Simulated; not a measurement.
**InSb under strains and displacements**

All numbers below come from DFT PBE, scalar-relativistic, plane waves, PAW.

Plane waves to 420 eV, a k mesh through Γ of 12×12×12 on the computed 2-atom cell and Gaussian smearing (0.10 eV); no spin polarisation.

Reference cell:

```xyz
2
Lattice="0.0000 3.0735 3.0735 3.0735 0.0000 3.0735 3.0735 3.0735 0.0000" Properties=species:S:1:pos:R:3 pbc="T T T"
In    0.0000    0.0000    0.0000
Sb    3.0735    3.0735    3.0735
```

Each variant moves atoms of this cell by the vectors given, if any (Å), and then applies a symmetric strain (tensor components, Cartesian axes). The reference cell isn't relaxed at this level. Energies are per atom at zero smearing, counted from the lowest variant. Pressure is positive in compression.

1. strain (xx yy zz yz xz xy, %) 2.84 2.84 2.84 0.00 0.00 0.00
2. strain (xx yy zz yz xz xy, %) 1.58 1.58 1.58 1.00 1.00 1.00; moves: In1 (0.017, 0.017, 0.017); Sb2 (-0.017, -0.017, -0.017)
3. strain (xx yy zz yz xz xy, %) -1.67 -1.67 -1.67 0.00 0.00 0.00
4. strain (xx yy zz yz xz xy, %) -3.89 -3.89 -3.89 0.00 0.00 0.00
5. strain (xx yy zz yz xz xy, %) 3.72 3.72 3.72 0.00 0.00 0.00
6. strain (xx yy zz yz xz xy, %) -0.52 -0.52 -0.52 0.00 0.00 0.00

Order the variants by energy, lowest first.

6 (0.0 meV/atom), 2 (9.2 meV/atom), 3 (10.9 meV/atom), 1 (26.0 meV/atom), 5 (44.3 meV/atom), 4 (68.8 meV/atom).

Order them by pressure, highest first.

4 (7.67 GPa), 3 (2.79 GPa), 6 (0.84 GPa), 2 (-1.90 GPa), 1 (-3.21 GPa), 5 (-3.93 GPa).

This rock-salt form isn't the usual stable structure of the compound.

Run times: 6 timed runs behind this (PBE single point; inputs of 2 atoms) needed 3.6 to 21 s of wall time each (median 4.6 s), on one thread (processor not recorded). Launch command: `dft run input.yaml --threads 1 --pin off --max-ram 1331MiB --backend cpu --events-out ev --progress --plain --runs-dir out`. The program was a development build.
